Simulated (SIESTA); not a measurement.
# TiS under changes of volume

One of the cells (14.870 Å³/atom); the others are scaled copies at fixed shape and fractional positions:

```
Ti S
1.0
     3.26717    0.00000    0.00000
    -1.63359    2.82945    0.00000
     0.00000    0.00000    3.21706
Ti S
1 1
Cartesian
  1.6336 0.9432 0.0000
  0.0000 0.0000 1.6085
```

The cell comes from a database or a generator and needn't be the stable form of this composition.

| Property | Result |
| --- | --- |
| Program | SIESTA 5.4.2 |
| Functional | LDA |
| Potentials or basis | PseudoDojo 0.4 standard (LDA files) |
| Basis | DZP (energy shift 0.003 Ry; two zetas on semicore shells) |
| Grid cutoff | 800 Ry |
| Energy shift | 0.003 Ry |
| k mesh | 9 × 9 × 8 |
| Occupations | fermi-dirac, width 0.05 eV |
| Spin | no spin polarisation |

```csv
volume (Å³/atom),energy over the lowest point (meV/atom),pressure (GPa)
13.978,0.35,2.0
14.275,0.00,-1.5
14.572,5.71,-4.6
14.870,16.91,-7.4
15.167,?,?
15.465,53.60,-12.1
15.762,78.04,-14.1
```

What does the run at 15.167 Å³/atom give?

Energy over the lowest point 33.06 meV/atom; pressure -9.9 GPa.

Worked out: A Birch-Murnaghan fit of order 3 (a polynomial in V^(-2/3)) to the other rows has its minimum at 14.14 Å³/atom with B0 = V·E''(V) = 164 GPa and B' = 4.1 at fixed shape and positions, which overstates the stiffness. It gives 33.02 meV/atom at 15.167 Å³/atom, against the run's 33.06, and -dE/dV = -9.9 GPa, against -9.9.

Energies are extrapolated to zero smearing.

Caveats: the basis of atomic orbitals isn't converged, which shifts pressures, moduli and gaps.

Cost: 7 timed runs behind this (LDA single point; inputs of 2 atoms) took 43 to 48 s of wall time each (median 46 s), on one thread of Arm Neoverse V2. Launch command of the longest: `siesta < TiS.fdf > TiS.out 2>&1`. The hosts were shared with other jobs, which can slow a run.
